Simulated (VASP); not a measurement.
# In2Se3: electron localisation function with PBEsol

In2Se3:

```
In Se
1.0
     3.97541    0.00000    0.00000
     1.98610    3.44403    0.00000
     0.01644    0.02833    9.86408
In Se
2 3
Cartesian
  3.9765 2.2985 1.8705
  2.0014 1.1738 7.9936
  3.9893 2.3226 6.6715
  1.9886 1.1498 3.1926
  0.0000 0.0000 0.0000
```

The cell comes from a database or a generator and needn't be the stable form of this composition.

```yaml
Program: VASP 6.6.1
Task: electron localisation function
Functional: PBEsol
Potentials_or_basis: VASP PAW PBE potentials, release 64 (In_d, Se)
Cutoff: 520 eV
k_mesh: 8 × 8 × 3
Occupations: gaussian, width 0.02 eV
Spin: no spin polarisation
Further_INCAR_settings: ALGO = Fast; EDIFF = 1e-07
```

```yaml
Pressure: -0.9 GPa
Largest_force: 0.119 eV/Å
Band_gap_on_the_k_mesh: 0.15 eV, indirect (least direct gap 0.51 eV)
```

Forces in eV/Å, atoms in the order of the input:
```
In  -0.003 -0.003 -0.119
In   0.003  0.003  0.119
Se  -0.001 -0.002 -0.012
Se   0.001  0.002  0.012
Se   0.000  0.000  0.000
```

Stress tensor (GPa, compression positive):
```
-0.99  0.01  0.00
 0.01 -0.99 -0.01
 0.00 -0.01 -0.74
```

Levels at points of the mesh, in eV from the valence-band top:
| k point | band 18 | band 19 | band 20 | band 21 | band 22 | band 23 | band 24 | band 25 | band 26 |
| --- | --- | --- | --- | --- | --- | --- | --- | --- | --- |
| (0.00, 0.00, 0.00) | -0.35 | -0.34 | -0.15 | -0.15 | -0.15 | 0.93 | 2.85 | 3.11 | 5.04 |
| (0.50, 0.00, 0.00) | -1.99 | -1.71 | -1.30 | -0.63 | -0.36 | 0.15 | 2.85 | 3.93 | 5.22 |
| (0.00, 0.50, 0.00) | -1.98 | -1.72 | -1.30 | -0.63 | -0.36 | 0.15 | 2.85 | 3.93 | 5.24 |
| (0.50, 0.50, 0.00) | -1.99 | -1.71 | -1.30 | -0.63 | -0.36 | 0.15 | 2.84 | 3.93 | 5.23 |

Wall time 4.1 min on 1 thread of Intel(R) Xeon(R) 6975P-C (Granite Rapids) (shared host), peak memory 0.47 GiB.

Caveat: the PAW data sets were made with another functional, which shifts forces and pressure a little; spin-orbit coupling is left out, which moves the levels of the heavy elements; an odd mesh through Γ misses points on the zone boundary, where band edges often lie.
